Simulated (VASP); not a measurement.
# FeNi (Tetrataenite) (P4/mmm) in VASP: equation of state

Aim: energy against volume of FeNi (Tetrataenite) in PBE, for its equilibrium volume and stiffness.

All numbers are computed with VASP 6.6.1; they aren't measurements. Logs are shortened: lines on timing, memory, paths and dates and some standing lists are left out, and cuts for length are marked.

## Step 1: Starting point

The structure is tetragonal, space group P4/mmm (No. 123). The conventional cell has a = 2.533 Å, b = 2.533 Å, c = 3.582 Å, α = 90.00°, β = 90.00°, γ = 90.00°. Ni (site symmetry 4/mmm) is surrounded by 8 Fe at 2.53 Å and 4 Ni at 2.53 Å. Around Fe (site symmetry 4/mmm) lie 8 Ni at 2.53 Å and 4 Fe at 2.53 Å.

## Step 2: Equation of state, PBE, collinear spin, ferromagnetic start, 10.80 Å³/atom (volume scaled by 0.94)

Contents of INCAR:

```
PREC     = Accurate       # precision mode
ENCUT    = 520            # plane-wave cutoff, eV
EDIFF    = 1E-7           # SCF threshold, eV
ISMEAR   = -1             # smearing method
SIGMA    = 0.05           # smearing width, eV
LREAL    = False          # projectors in reciprocal space
LASPH    = True           # aspherical terms in the spheres
NELM     = 150            # most SCF steps
ALGO     = Normal         # electronic algorithm
ISIF     = 2              # what is computed and relaxed
LWAVE    = False          # write WAVECAR
LCHARG   = False          # write CHGCAR
ISPIN    = 2              # spin polarisation
MAGMOM   = 1 3            # initial moments
LORBIT   = 11             # projections on sites
LMAXMIX  = 4              # l up to which the mixer works
GGA      = PE             # functional
NBANDS   = 20             # bands
```

Contents of KPOINTS:

```
regular mesh
0
Gamma
  10 10 8
```

Contents of POSCAR:

```
FeNi
1.0
    2.4812916134      0.0000000000      0.0000000000
    0.0000000000      2.4812916134      0.0000000000
    0.0000000000      0.0000000000      3.5088774414
Ni Fe
1 1
Direct
    0.5000000000      0.5000000000      0.5000000000
    0.0000000000      0.0000000000      0.0000000000
```

Potentials or basis: VASP PAW PBE potentials, release 64 (Ni, Fe).

Run with:

```bash
> cat potpaw_PBE.64/Ni/POTCAR potpaw_PBE.64/Fe/POTCAR > POTCAR
> mpirun -np 1 vasp_std > vasp.out
```

OUTCAR:

```text
PREC = Accurate
   ENCUT = 520
   EDIFF = 1E-7
   ISMEAR = -1
   LREAL = False
   LASPH = True
   NELM = 150
   ISIF = 2
   ISPIN = 2
   LORBIT = 11
   GGA = PE

 Found    105 irreducible k-points:

 Following reciprocal coordinates:
            Coordinates               Weight
  0.000000  0.000000  0.000000      1.000000
  0.100000  0.000000  0.000000      4.000000
  0.200000  0.000000  0.000000      4.000000
  0.300000  0.000000  0.000000      4.000000
  0.400000  0.000000  0.000000      4.000000
  0.500000  0.000000  0.000000      2.000000
   k-points           NKPTS =    105   k-points in BZ     NKDIM =    105   number of bands    NBANDS=     20
   number of dos      NEDOS =    301   number of ions     NIONS =      2
   total plane-waves  NPLWV =   9072
   dimension x,y,z NGX =    18 NGY =   18 NGZ =   28
   dimension x,y,z NGXF=    36 NGYF=   36 NGZF=   56
   ions per type =               1   1
   NGX,Y,Z   is equivalent  to a cutoff of  12.06, 12.06, 13.27 a.u.
   NGXF,Y,Z  is equivalent  to a cutoff of  24.12, 24.12, 26.53 a.u.
 SYSTEM =  unknown system
   PREC   = accura    normal or accurate (medium, high low for compatibility)
   ISTART =      0    job   : 0-new  1-cont  2-samecut
   ICHARG =      2    charge: 1-file 2-atom 10-const
   ISPIN  =      2    spin polarized calculation?
   LNONCOLLINEAR =      F non collinear calculations
   LSORBIT =      F    spin-orbit coupling
   LASPH  =      T    aspherical Exc in radial PAW
   ENCUT  =  520.0 eV  38.22 Ry    6.18 a.u.   4.61  4.61  6.52*2*pi/ulx,y,z
   NELM   =    150;   NELMIN=  2; NELMDL= -5     # of ELM steps
   EDIFF  = 0.1E-06   stopping-criterion for ELM
   LREAL  =      F    real-space projection
   EDIFFG = 0.1E-05   stopping-criterion for IOM
   NSW    =      0    number of steps for IOM
   IBRION =     -1    ionic relax: 0-MD 1-quasi-New 2-CG
[... 8 lines left out ...]
   EMIN   =  10.00;   EMAX   =-10.00  energy-range for DOS
   EFERMI =   0.00;   METHOD = LEGACY
   ISMEAR =    -1;   SIGMA  =   0.05  broadening in eV -4-tet -1-fermi 0-gaus
   EFERMI_NEDOS =   21; number of points for ismear=-14 and -15
   IALGO  =     38    algorithm
   IMIX   =      4    mixing-type and parameters
     AMIX     =   0.40;   BMIX     =  1.00
     AMIX_MAG =   1.60;   BMIX_MAG =  1.00
  volume/ion in A,a.u.               =      10.80        72.89
  Fermi-wavevector in a.u.,A,eV,Ry     =   1.540486  2.911096 32.287942  2.373097
  Thomas-Fermi vector in A             =   2.646566
   LORBIT       =     11    0 simple, 1 ext, 2 COOP (PROOUT), +10 PAW based schemes
   GGA     = PE    functional components
   LHFCALC =     F    Hartree Fock is set to
   AEXX    =    0.0000 exact exchange contribution
   IVDW    =     0    specifies the selected vdW correction
   LEPSILON=     F    determine dielectric tensor
   LRPA    =     F    only Hartree local field effects (RPA)
 spin polarized calculation
  energy-cutoff  :      520.00
  volume of cell :       21.60
 maximum number of plane-waves:       606
   NGX =  9   NGY =  9   NGZ = 13

 number of electron      18.0000008 magnetization       3.2515079

 Free energy of the ion-electron system (eV)
  ---------------------------------------------------
  ext. energy  EPLUGINS =         0.00000000
  ---------------------------------------------------
  free energy    TOTEN  =       -13.81854091 eV

  energy without entropy =      -13.80970876  energy(sigma->0) =      -13.81412483

 E-fermi :   8.0813     XC(G=0): -13.3445

 val. band max:        8.0712187537   @ k =   0.5000   0.2000   0.1250
 cond. band min:       8.0856128572   @ k =   0.3000   0.2000   0.0000
 fundamental gap:      0.0143941035
 Fermi energy:         8.0812772387

 spin component 1

 k-point     1 :       0.0000    0.0000    0.0000
  band No.  band energies     occupation
      1      -1.0022      1.00000
      2       2.7598      1.00000
      3       3.4556      1.00000
      4       5.4346      1.00000
      5       5.4346      1.00000
      6       5.4471      1.00000
[... 12 lines left out ...]
     19      35.5966      0.00000
     20      35.6490      0.00000

 k-point     2 :       0.1000    0.0000    0.0000
  band No.  band energies     occupation
      1      -0.7364      1.00000
      2       2.9029      1.00000
      3       3.5578      1.00000
      4       5.3500      1.00000
      5       5.4951      1.00000
      6       5.5230      1.00000
[... 12 lines left out ...]
     19      33.5793      0.00000
     20      34.4661      0.00000

 k-point     3 :       0.2000    0.0000    0.0000
  band No.  band energies     occupation
      1       0.0315      1.00000
      2       3.2808      1.00000
      3       3.8335      1.00000
      4       5.1307      1.00000
      5       5.6530      1.00000
      6       5.6695      1.00000
[... 12 lines left out ...]
     19      34.5210      0.00000
     20      36.9427      0.00000

 k-point     4 :       0.3000    0.0000    0.0000
  band No.  band energies     occupation
      1       1.2005      1.00000
      2       3.7784      1.00000
      3       4.1531      1.00000
      4       4.8604      1.00000
      5       5.4991      1.00000
      6       5.6004      1.00000
[... 12 lines left out ...]
     19      35.3798      0.00000
     20      35.7695      0.00000

 k-point     5 :       0.4000    0.0000    0.0000
  band No.  band energies     occupation
      1       2.5511      1.00000
      2       4.1544      1.00000
      3       4.3770      1.00000
      4       4.6342      1.00000
      5       5.0502      1.00000
      6       5.3281      1.00000
[... 12 lines left out ...]
     19      33.3464      0.00000
     20      34.2099      0.00000

 k-point     6 :       0.5000    0.0000    0.0000
  band No.  band energies     occupation
      1       3.6460      1.00000
      2       3.7087      1.00000
      3       4.5429      1.00000
      4       4.7402      1.00000
      5       4.9046      1.00000
      6       5.0195      1.00000
[... 12 lines left out ...]
     19      31.5746      0.00000
     20      31.9633      0.00000

 [... further k-points ...]

 spin component 2

 k-point     1 :       0.0000    0.0000    0.0000
  band No.  band energies     occupation
      1      -0.9031      1.00000
      2       3.8990      1.00000
      3       4.6220      1.00000
      4       6.6410      1.00000
      5       6.6410      1.00000
      6       7.1005      1.00000
[... 12 lines left out ...]
     19      35.8760      0.00000
     20      35.8873      0.00000

 k-point     2 :       0.1000    0.0000    0.0000
  band No.  band energies     occupation
      1      -0.6363      1.00000
      2       4.0515      1.00000
      3       4.7145      1.00000
      4       6.5223      1.00000
      5       6.6925      1.00000
      6       7.1863      1.00000
[... 12 lines left out ...]
     19      34.0493      0.00000
     20      34.7653      0.00000

 k-point     3 :       0.2000    0.0000    0.0000
  band No.  band energies     occupation
      1       0.1387      1.00000
      2       4.4590      1.00000
      3       4.9500      1.00000
      4       6.2167      1.00000
      5       6.8346      1.00000
      6       7.3026      1.00000
[... 12 lines left out ...]
     19      34.6285      0.00000
     20      37.1621      0.00000

 k-point     4 :       0.3000    0.0000    0.0000
  band No.  band energies     occupation
      1       1.3387      1.00000
      2       4.9947      1.00000
      3       5.1743      1.00000
      4       5.8519      1.00000
      5       7.0291      1.00000
      6       7.0625      1.00000
[... 12 lines left out ...]
     19      35.4537      0.00000
     20      35.8155      0.00000

 k-point     5 :       0.4000    0.0000    0.0000
  band No.  band energies     occupation
      1       2.7900      1.00000
      2       5.0323      1.00000
      3       5.5308      1.00000
      4       5.5699      1.00000
      5       6.6542      1.00000
      6       6.8750      1.00000
[... 12 lines left out ...]
     19      33.4336      0.00000
     20      34.6043      0.00000

 k-point     6 :       0.5000    0.0000    0.0000
  band No.  band energies     occupation
      1       3.9899      1.00000
      2       4.3871      1.00000
      3       5.4656      1.00000
      4       5.7814      1.00000
      5       6.5050      1.00000
      6       6.8049      1.00000
[... 12 lines left out ...]
     19      32.0266      0.00000
     20      32.1251      0.00000

 [... further k-points ...]
[... 5 lines left out ...]
  --------------------------------------------------------------------------------------
  -------------------------------------------------------------------------------------
  Total        1.3545628      1.3545628      1.3856935      0.0000000     -0.0000000      0.0000000
  in kB      100.4583196    100.4583196    102.7670664      0.0000000     -0.0000000      0.0000000
  external PRESSURE =     101.2279019 kB  Pullay stress =       0.0000000 kB

 VOLUME and BASIS-vectors are now :
 -----------------------------------------------------------------------------
  energy-cutoff  :      520.00
  volume of cell :       21.60
      direct lattice vectors                 reciprocal lattice vectors
     2.481291613  0.000000000  0.000000000     0.403015911  0.000000000  0.000000000
     0.000000000  2.481291613  0.000000000     0.000000000  0.403015911  0.000000000
     0.000000000  0.000000000  3.508877441     0.000000000  0.000000000  0.284991430

 POSITION                                       TOTAL-FORCE (eV/Angst)
 -----------------------------------------------------------------------------------
      1.24065      1.24065      1.75444         0.000000      0.000000      0.000000
      0.00000      0.00000      0.00000         0.000000      0.000000      0.000000
 -----------------------------------------------------------------------------------
    total drift:                                0.000000     -0.000000     -0.000000

  FREE ENERGIE OF THE ION-ELECTRON SYSTEM (eV)
  ---------------------------------------------------
  free  energy   TOTEN  =       -13.8185409096 eV

  energy  without entropy=      -13.8097087603  energy(sigma->0) =      -13.81412483

 total charge

# of ion       s       p       d       tot
------------------------------------------
    1        0.535   0.572   8.330   9.437
    2        0.491   0.540   6.222   7.253
--------------------------------------------------
tot          1.026   1.112  14.552  16.690

 magnetization (x)

# of ion       s       p       d       tot
------------------------------------------
    1       -0.027  -0.065   0.733   0.640
    2        0.000  -0.021   2.628   2.608
--------------------------------------------------
tot         -0.027  -0.086   3.361   3.248
```

It took 56 s on 1 thread of Intel Xeon Platinum 8488C (Sapphire Rapids), shared host; peak memory 0.18 GiB.

Results:

* Free energy: -13.8185 eV
* Pressure: 10.1 GPa
* Band gap on the k mesh: none (metal or under the smearing width)
* Net moment: 3.25 μB per cell
* Site moments: Ni +0.64; Fe +2.61 μB
* Valence electrons inside the program's atomic spheres: Ni 9.44; Fe 7.25

## Step 3: Equation of state, PBE, collinear spin, ferromagnetic start, 11.03 Å³/atom (volume scaled by 0.96)

Contents of INCAR:

```
PREC = Accurate ; ENCUT = 520
EDIFF = 1E-7 ; ISMEAR = -1
SIGMA = 0.05 ; LREAL = False
LASPH = True ; NELM = 100
ALGO = Normal ; ISIF = 2
LWAVE = False ; LCHARG = False
ISPIN = 2 ; MAGMOM = 1 3
LORBIT = 11 ; LMAXMIX = 4
GGA = PE ; NBANDS = 20
```

KPOINTS is that of step 2.

Contents of POSCAR:

```
FeNi
1.0
    2.4987660737      0.0000000000      0.0000000000
    0.0000000000      2.4987660737      0.0000000000
    0.0000000000      0.0000000000      3.5335886601
Ni Fe
1 1
Direct
    0.5000000000      0.5000000000      0.5000000000
    0.0000000000      0.0000000000      0.0000000000
```

Potentials or basis: VASP PAW PBE potentials, release 64 (Ni, Fe).

Run with:

```bash
> cat potpaw_PBE.64/Ni/POTCAR potpaw_PBE.64/Fe/POTCAR > POTCAR
> mpirun -np 1 vasp_std > vasp.out
```

It took 68 s on 1 thread of Intel Xeon Platinum 8488C (Sapphire Rapids), shared host; peak memory 0.19 GiB.

Results (log left out):

```yaml
Free_energy: -13.8405 eV
Pressure: 5.3 GPa
Band_gap_on_the_k_mesh: none (metal or under the smearing width)
Net_moment: 3.27 μB per cell
Site_moments: Ni +0.64; Fe +2.64 μB
Valence_electrons_inside_the_program's_atomic_spheres: Ni 9.40; Fe 7.21
```

## Step 4: Equation of state, PBE, collinear spin, ferromagnetic start, 11.26 Å³/atom (volume scaled by 0.98)

Contents of INCAR:

```
PREC = Accurate
ENCUT = 520
EDIFF = 1E-7
ISMEAR = -1
SIGMA = 0.05
LREAL = F
LASPH = T
NELM = 150
ALGO = Normal
ISIF = 2
LWAVE = F
LCHARG = F
ISPIN = 2
MAGMOM = 1 3
LORBIT = 11
LMAXMIX = 4
GGA = PE
NBANDS = 20
```

KPOINTS is that of step 3.

Contents of POSCAR:

```
FeNi
1.0
    2.5159994878      0.0000000000      0.0000000000
    0.0000000000      2.5159994878      0.0000000000
    0.0000000000      0.0000000000      3.5579590072
Ni Fe
1 1
Direct
    0.5000000000      0.5000000000      0.5000000000
    0.0000000000      0.0000000000      0.0000000000
```

Run with:

```bash
> cat potpaw_PBE.64/Ni/POTCAR potpaw_PBE.64/Fe/POTCAR > POTCAR
> mpirun -np 1 vasp_std > vasp.out
```

It took 98 s on 1 thread of Intel Xeon Platinum 8488C (Sapphire Rapids), shared host; peak memory 0.19 GiB.

The run converged. Its results:

```yaml
Free_energy: -13.8497 eV
Pressure: 1.1 GPa
Band_gap_on_the_k_mesh: none (metal or under the smearing width)
Net_moment: 3.29 μB per cell
Site_moments: Ni +0.64; Fe +2.66 μB
Valence_electrons_inside_the_program's_atomic_spheres: Ni 9.36; Fe 7.17
```

## Step 5: Equation of state, PBE, collinear spin, ferromagnetic start, 11.72 Å³/atom (volume scaled by 1.02)

Contents of INCAR:

```
SYSTEM = FeNi
  ALGO = Normal
  EDIFF = 1E-7
  ENCUT = 520
  GGA = PE
  ISIF = 2
  ISMEAR = -1
  ISPIN = 2
  LASPH = .TRUE.
  LCHARG = .FALSE.
  LMAXMIX = 4
  LORBIT = 11
  LREAL = .FALSE.
  LWAVE = .FALSE.
  MAGMOM = 1 3
  NBANDS = 20
  NELM = 100
  PREC = Accurate
  SIGMA = 0.05
```

Contents of KPOINTS:

```
k-points
0
G
  10 10 8
  0 0 0
```

Contents of POSCAR:

```
FeNi
1.0
    2.5497753233      0.0000000000      0.0000000000
    0.0000000000      2.5497753233      0.0000000000
    0.0000000000      0.0000000000      3.6057225456
Ni Fe
1 1
Direct
    0.5000000000      0.5000000000      0.5000000000
    0.0000000000      0.0000000000      0.0000000000
```

Run with:

```bash
> cat potpaw_PBE.64/Ni/POTCAR potpaw_PBE.64/Fe/POTCAR > POTCAR
> mpirun -np 1 vasp_std > vasp.out
```

Wall time 68 s (1 thread of Intel Xeon Platinum 8488C (Sapphire Rapids), shared host); peak memory 0.2 GiB.

It converged, with:

| Quantity | Value |
| --- | --- |
| Free energy | -13.8351 eV |
| Pressure | -5.9 GPa |
| Band gap on the k mesh | none (metal or under the smearing width) |
| Net moment | 3.33 μB per cell |
| Site moments | Ni +0.64; Fe +2.71 μB |
| Valence electrons inside the program's atomic spheres | Ni 9.29; Fe 7.09 |

## Step 6: Equation of state, PBE, collinear spin, ferromagnetic start, 11.95 Å³/atom (volume scaled by 1.04)

Contents of INCAR:

```
SYSTEM = FeNi
PREC = Accurate ; ENCUT = 520
EDIFF = 1E-7 ; ISMEAR = -1
SIGMA = 0.05 ; LREAL = .FALSE.
LASPH = .TRUE. ; NELM = 150
ALGO = Normal ; ISIF = 2
LWAVE = .FALSE. ; LCHARG = .FALSE.
ISPIN = 2 ; MAGMOM = 1 3
LORBIT = 11 ; LMAXMIX = 4
GGA = PE ; NBANDS = 20
```

Contents of KPOINTS:

```
regular mesh
0
G
  10 10 8
  0 0 0
```

Contents of POSCAR:

```
FeNi
1.0
    2.5663327699      0.0000000000      0.0000000000
    0.0000000000      2.5663327699      0.0000000000
    0.0000000000      0.0000000000      3.6291369845
Ni Fe
1 1
Direct
    0.5000000000      0.5000000000      0.5000000000
    0.0000000000      0.0000000000      0.0000000000
```

Potentials or basis: VASP PAW PBE potentials, release 64 (Ni, Fe).

Run with:

```bash
> cat potpaw_PBE.64/Ni/POTCAR potpaw_PBE.64/Fe/POTCAR > POTCAR
> mpirun -np 1 vasp_std > vasp.out
```

Wall time 71 s (1 thread of Intel Xeon Platinum 8488C (Sapphire Rapids), shared host); peak memory 0.2 GiB.

Results (log left out):

| Property | Result |
| --- | --- |
| Free energy | -13.8141 eV |
| Pressure | -8.8 GPa |
| Band gap on the k mesh | none (metal or under the smearing width) |
| Net moment | 3.36 μB per cell |
| Site moments | Ni +0.65; Fe +2.74 μB |
| Valence electrons inside the program's atomic spheres | Ni 9.26; Fe 7.05 |

## Step 7: Equation of state, PBE, collinear spin, ferromagnetic start, 12.18 Å³/atom (volume scaled by 1.06)

Contents of INCAR:

```
ALGO = Normal
EDIFF = 1E-7
ENCUT = 520
GGA = PE
ISIF = 2
ISMEAR = -1
ISPIN = 2
LASPH = T
LCHARG = F
LMAXMIX = 4
LORBIT = 11
LREAL = F
LWAVE = F
MAGMOM = 1 3
NBANDS = 20
NELM = 100
PREC = Accurate
SIGMA = 0.05
```

Contents of KPOINTS:

```
k-points
0
Gamma
  10 10 8
```

Contents of POSCAR:

```
FeNi
1.0
    2.5826792792      0.0000000000      0.0000000000
    0.0000000000      2.5826792792      0.0000000000
    0.0000000000      0.0000000000      3.6522531299
Ni Fe
1 1
Direct
    0.5000000000      0.5000000000      0.5000000000
    0.0000000000      0.0000000000      0.0000000000
```

Run with:

```bash
> cat potpaw_PBE.64/Ni/POTCAR potpaw_PBE.64/Fe/POTCAR > POTCAR
> mpirun -np 1 vasp_std > vasp.out
```

Run time: 1.8 min. Hardware: 1 thread of Intel Xeon Platinum 8488C (Sapphire Rapids), shared host; peak memory 0.2 GiB.

Results (log left out):

* Free energy: -13.7852 eV
* Pressure: -11.3 GPa
* Band gap on the k mesh: none (metal or under the smearing width)
* Net moment: 3.39 μB per cell
* Site moments: Ni +0.66; Fe +2.77 μB
* Valence electrons inside the program's atomic spheres: Ni 9.23; Fe 7.02

## Step 8: Equation of state, PBE, collinear spin, ferromagnetic start

No new run: the results of the series are fitted here.

What came out:

```
Equilibrium volume                        : 11.33 Å³/atom
Bulk modulus at fixed shape and positions : 188 GPa
Pressure derivative of the bulk modulus   : 5.3
```

Energy against volume, from the lowest point:
```csv
volume (Å³/atom),energy (meV/atom)
10.802,15.57
11.032,4.57
11.261,0.00
11.491,1.13
11.721,7.28
11.951,17.81
12.181,32.23
```

Caveat: the cell was scaled at fixed shape and fractional positions, which overstates the stiffness of a crystal with free parameters, most of all of layers and chains.
